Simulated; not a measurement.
## ScB2: strain energy, fitted

ScB2, P6/mmm, a = 3.126 Å, c = 3.484 Å. The structure is a COD entry; whether it is the stable form wasn't checked. The program: PBEsol, PAW, 420 eV, Γ-centred 18×18×16 mesh on 3 atoms, Gaussian smearing 0.10 eV; no spin polarisation. Series: biaxial strain in the a-b plane, c and atoms relaxed; x is the strain in per cent. y is the free energy over the unstrained cell, V0 = 9.827 Å³/atom.

| x (%) | y (meV/atom) |
| --- | --- |
| -4.5 | ? |
| -3.0 | 30.71 |
| -1.5 | 7.30 |
| 0.0 | 0.00 |
| 1.5 | 7.30 |
| 3.0 | 28.06 |
| 4.5 | 61.35 |

**Question.** Fit y = c2 x² + c3 x³ to the other rows, turn c2 into a modulus, and predict the missing energy.

**Answer.** Least squares on the rows shown. y = 3.2594 x² − 0.050637 x³. In eV per unit strain² c2 is 32.59; M is the biaxial modulus (E = M V0 ε²): 32.59 × 160.2 / (9.827) = 531 GPa. The unstrained cell keeps some stress along the strain, worth a slope of 0.10 meV/atom per %, which the form leaves out. At x = -4.5 the fit asked for gives 70.62 meV/atom. The run gave 71.77 meV/atom, so the fit is 1.15 meV/atom too low, 1.6 % of the span of the series, against an rms of 0.12 meV/atom on the fitted rows. The row lies outside the fitted range. With a term in x⁴ added, a fit to the same known rows predicts 70.25 meV/atom, further off still.

Wall time of the runs with 3 atoms in the input, where recorded: PBEsol single point, 6.1 s on one thread of Arm Neoverse V1; PBEsol cell relaxation (6 runs), 16 to 31 s each on one thread of Intel Xeon 6975P-C (Granite Rapids). The times give a sense of scale, and aren't a controlled comparison. The hosts were shared, and the program was a development build.
